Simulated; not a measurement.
**CdS with Ba replacing Cd: what each run costs**

CdS with Ba replacing Cd, neutral cell. Cell: 48 atoms, space group P1, a = 8.300 Å, b = 12.450 Å, c = 13.474 Å, α = 90.00°, β = 90.00°, γ = 120.00°.

All runs are DFT with the program on 4 threads of Arm Neoverse V2 (aarch64; 8 cores open to the job, memory cap 10.0 GiB, no GPU), a shared host.

**Question.** Rank the runs by wall time, shortest first.
A. relaxation of the ions, PBE, 420 eV, 3×2×2 k-points, smearing 0.01 eV
B. single point at relaxed positions, r2SCAN, 500 eV, 3×2×2 k-points, smearing 0.01 eV
C. single point, PBE, 420 eV, 3×2×2 k-points, smearing 0.01 eV

**Answer.** C (3 min, 7.6 GiB), B (5.2 min, 6.4 GiB), A (29 min, 8.2 GiB).
